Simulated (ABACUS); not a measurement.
# CdTe (F-43m) in ABACUS: a series of runs, part 2 of 2

ABACUS 3.10.1. Earlier steps stand in the parts before.

**3. Band structure, PW91**

File INPUT:

```
INPUT_PARAMETERS
suffix              CdTe
calculation         nscf
basis_type          pw
pseudo_dir          ./
symmetry            -1
dft_functional      GGA_X_PW91+GGA_C_PW91
ecutwfc             83.0
pseudo_rcut         7
nspin               1
nbands              28
ks_solver           dav
smearing_method     fd
smearing_sigma      0.00367493
scf_thr             1e-08
scf_nmax            100
mixing_type         broyden
mixing_beta         0.7
init_chg            file
pw_diag_thr         1e-07
out_band            1
kpar                4
```

File STRU:

```
ATOMIC_SPECIES
Te 127.6000 Te.upf
Cd 112.4140 Cd.upf

LATTICE_CONSTANT
1.8897261246

LATTICE_VECTORS
0.0000000000 3.2050000000 3.2050000000
3.2050000000 0.0000000000 3.2050000000
3.2050000000 3.2050000000 0.0000000000

ATOMIC_POSITIONS
Direct

Te
0.0
1
0.2500000000 0.2500000000 0.2500000000 1 1 1

Cd
0.0
1
0.0000000000 0.0000000000 0.0000000000 1 1 1
```

File KPT:

```
K_POINTS
12
Line
0.00000000 0.00000000 0.00000000 10 // G
0.50000000 0.00000000 0.50000000 10 // X
0.50000000 0.25000000 0.75000000 10 // W
0.37500000 0.37500000 0.75000000 10 // K
0.00000000 0.00000000 0.00000000 10 // G
0.50000000 0.50000000 0.50000000 10 // L
0.62500000 0.25000000 0.62500000 10 // U
0.50000000 0.25000000 0.75000000 10 // W
0.50000000 0.50000000 0.50000000 10 // L
0.37500000 0.37500000 0.75000000 1 // K
0.62500000 0.25000000 0.62500000 10 // U
0.50000000 0.00000000 0.50000000 1 // X
```

Potentials or basis: unnamed-code NC PBE, plane waves.

On the command line:

```
> OMP_NUM_THREADS=1 mpirun -np 4 abacus > log
```

Results (log left out):

```
Band gap along the path : 0.82 eV, direct
```

Levels at the corners of the path, in eV from the Fermi level:
```
point  band 16  band 17  band 18  band 19  band 20  band 21
    Γ    -0.44    -0.44    -0.44     0.38     4.16     4.16
    X    -4.91    -2.41    -2.41     2.10     2.22     8.54
    W    -4.79    -2.89    -2.77     3.91     4.24     5.16
    K    -4.81    -3.14    -2.07     2.43     4.12     6.97
    Γ    -0.44    -0.44    -0.44     0.38     4.16     4.16
    L    -5.05    -1.26    -1.26     1.39     4.76     4.76
    U    -4.81    -3.14    -2.07     2.43     4.12     6.97
    W    -4.79    -2.89    -2.77     3.91     4.24     5.16
    L    -5.05    -1.26    -1.26     1.39     4.76     4.76
    K    -4.81    -3.14    -2.07     2.43     4.12     6.97
    U    -4.81    -3.14    -2.07     2.43     4.12     6.97
    X    -4.91    -2.41    -2.41     2.10     2.22     8.54
```

Caveat: the density is read from an earlier self-consistent run, whose mesh may be coarse; the potentials were made for another functional, which shifts forces and pressure; spin-orbit coupling is left out, which moves the levels of the heavy elements.

**4. Equation of state, PW91, 30.95 Å³/atom (volume scaled by 0.94)**

File run_abacus.py:

```python
"""ABACUS run from a structure file: ASE reads it, the script writes STRU, KPT and INPUT."""
import re
import subprocess
from ase.io import read
from ase.units import Bohr

atoms = read("CdTe.cif")
atoms = atoms[(-atoms.numbers).argsort(kind="stable")]  # ABACUS lists atoms element by element
pseudo = {'Te': 'Te.upf', 'Cd': 'Cd.upf'}
orbital = {}
magmoms = None
kmesh = [6, 6, 6]
params = {
    'suffix': 'CdTe',
    'calculation': 'scf',
    'basis_type': 'pw',
    'pseudo_dir': './',
    'symmetry': 1,
    'dft_functional': 'GGA_X_PW91+GGA_C_PW91',
    'ecutwfc': 83,
    'pseudo_rcut': 7,
    'nspin': 1,
    'nbands': 22,
    'ks_solver': 'dav',
    'smearing_method': 'fd',
    'smearing_sigma': 0.00367493,
    'scf_thr': 1e-08,
    'scf_nmax': 100,
    'mixing_type': 'broyden',
    'mixing_beta': 0.7,
    'cal_force': 1,
    'cal_stress': 1,
    'kpar': 4,
}

symbols = atoms.get_chemical_symbols()
elements = list(dict.fromkeys(symbols))
lines = ["ATOMIC_SPECIES"] + [f"{e} {atoms.get_masses()[symbols.index(e)]:.4f} {pseudo[e]}" for e in elements]
if orbital:
    lines += ["", "NUMERICAL_ORBITAL"] + [orbital[e] for e in elements]
lines += ["", "LATTICE_CONSTANT", f"{1 / Bohr:.10f}", "", "LATTICE_VECTORS"]
lines += [" ".join(f"{x:.10f}" for x in v) for v in atoms.cell]
lines += ["", "ATOMIC_POSITIONS", "Direct"]
for e in elements:
    lines += ["", e, "0.0", str(symbols.count(e))]
    for i, p in enumerate(atoms.get_scaled_positions(wrap=False)):
        if symbols[i] == e:
            mag = "" if magmoms is None else " mag " + " ".join(str(x) for x in (magmoms[i] if isinstance(magmoms[i], list) else [magmoms[i]]))
            lines.append(" ".join(f"{x:.10f}" for x in p) + " 1 1 1" + mag)
open("STRU", "w").write("\n".join(lines) + "\n")
open("KPT", "w").write("K_POINTS\n0\nGamma\n%d %d %d 0 0 0\n" % tuple(kmesh))
open("INPUT", "w").write("INPUT_PARAMETERS\n" + "".join(f"{k:<20s}{v}\n" for k, v in params.items()))

done = subprocess.run(['mpirun', '-np', '4', 'abacus'])
if done.returncode:
    raise SystemExit(done.returncode)
log = open("OUT.CdTe/running_scf.log").read()
print("final energy (eV):", re.findall(r"FINAL_ETOT_IS (\S+)", log))
```

File CdTe.cif:

```cif
data_CdTe
_cell_length_a 4.44002739
_cell_length_b 4.44002739
_cell_length_c 4.44002739
_cell_angle_alpha 60.00000000
_cell_angle_beta 60.00000000
_cell_angle_gamma 60.00000000
_space_group_name_H-M_alt 'P1'
_space_group_name_Hall 'P 1'
_space_group_IT_number 1
loop_
_space_group_symop_operation_xyz
'x,y,z'
loop_
_atom_site_label
_atom_site_type_symbol
_atom_site_symmetry_multiplicity
_atom_site_Wyckoff_symbol
_atom_site_fract_x
_atom_site_fract_y
_atom_site_fract_z
_atom_site_occupancy
Te1 Te 1 a 0.7500000000 0.7500000000 0.7500000000 1
Cd1 Cd 1 a 0.0000000000 0.0000000000 0.0000000000 1
```

On the command line:

```
> OMP_NUM_THREADS=1 python run_abacus.py > log
```

It converged, with:

```yaml
Free_energy: -7736.9587 eV
Pressure: 7.9 GPa
Band_gap_on_the_k_mesh: 1.01 eV, direct
```

Caveat: the potentials were made for another functional, which shifts forces and pressure; spin-orbit coupling is left out, which moves the levels of the heavy elements.

**5. Equation of state, PW91, 32.26 Å³/atom (volume scaled by 0.98)**

run_abacus.py is that of step 4.

Changes to CdTe.cif since step 4:

```diff
@@ -1,5 +1,5 @@
 data_CdTe
-_cell_length_a 4.44002739
-_cell_length_b 4.44002739
-_cell_length_c 4.44002739
+_cell_length_a 4.50213372
+_cell_length_b 4.50213372
+_cell_length_c 4.50213372
 _cell_angle_alpha 60.00000000
```

On the command line:

```
> OMP_NUM_THREADS=1 python run_abacus.py > log
```

Results (log left out):

* Free energy: -7737.0662 eV
* Pressure: 5.2 GPa
* Band gap on the k mesh: 0.88 eV, direct

Caveat: the potentials were made for another functional, which shifts forces and pressure; spin-orbit coupling is left out, which moves the levels of the heavy elements.

**6. Equation of state, PW91, 33.58 Å³/atom (volume scaled by 1.02)**

run_abacus.py is that of step 5.

Changes to CdTe.cif since step 5:

```diff
@@ -1,5 +1,5 @@
 data_CdTe
-_cell_length_a 4.50213372
-_cell_length_b 4.50213372
-_cell_length_c 4.50213372
+_cell_length_a 4.56257226
+_cell_length_b 4.56257226
+_cell_length_c 4.56257226
 _cell_angle_alpha 60.00000000
```

Potentials or basis: unnamed-code NC PBE, plane waves.

On the command line:

```
> OMP_NUM_THREADS=1 python run_abacus.py > log
```

The run converged. Its results:

| Quantity | Value |
| --- | --- |
| Free energy | -7737.1338 eV |
| Pressure | 3.0 GPa |
| Band gap on the k mesh | 0.76 eV, direct |

Caveat: the potentials were made for another functional, which shifts forces and pressure; spin-orbit coupling is left out, which moves the levels of the heavy elements.

**7. Equation of state, PW91, 34.90 Å³/atom (volume scaled by 1.06)**

run_abacus.py is that of step 6.

Changes to CdTe.cif since step 6:

```diff
@@ -1,5 +1,5 @@
 data_CdTe
-_cell_length_a 4.56257226
-_cell_length_b 4.56257226
-_cell_length_c 4.56257226
+_cell_length_a 4.62145065
+_cell_length_b 4.62145065
+_cell_length_c 4.62145065
 _cell_angle_alpha 60.00000000
```

On the command line:

```
> OMP_NUM_THREADS=1 python run_abacus.py > log
```

Results (log left out):

```yaml
Free_energy: -7737.1692 eV
Pressure: 1.3 GPa
Band_gap_on_the_k_mesh: 0.64 eV, direct
```

Caveat: the potentials were made for another functional, which shifts forces and pressure; spin-orbit coupling is left out, which moves the levels of the heavy elements.

**8. Equation of state, PW91**

This step only gathers the single runs of the series.

What came out:

```yaml
Equilibrium_volume: "36.09 Å³/atom (rough: see the caveat)"
Bulk_modulus: 36 GPa (rough)
```

Energy against volume, from the lowest point:
| volume (Å³/atom) | energy (meV/atom) |
| --- | --- |
| 30.947 | 105.26 |
| 32.263 | 51.50 |
| 33.580 | 17.69 |
| 34.897 | 0.00 |

Caveat: the minimum lies near or beyond the end of the volumes run; the potentials were made for another functional, which shifts forces and pressure.

**9. How close it comes**

Step 2. A measured gap of CdTe is 1.607 eV (0 K; a printed reference work, data compilation); the calculated 0.87 eV misses it by -0.74 eV. Spin-orbit coupling on Cd, Te is left out. The value is that of PBEsol in an atomic basis (PseudoDojo NC SR 0.4 PBEsol stringent, DZP LCAO (the cutoffs set its grid)), whose error adds to the functional's,, without temperature or zero-point motion. Semilocal functionals fall short of measured gaps as a rule.

Step 3. Against the measured gap of CdTe, 1.607 eV (0 K; a printed reference work, data compilation), the calculated 0.82 eV is off by -0.79 eV. Spin-orbit coupling on Cd, Te is left out. The value is that of PW91, without temperature or zero-point motion. Semilocal functionals fall short of measured gaps as a rule.
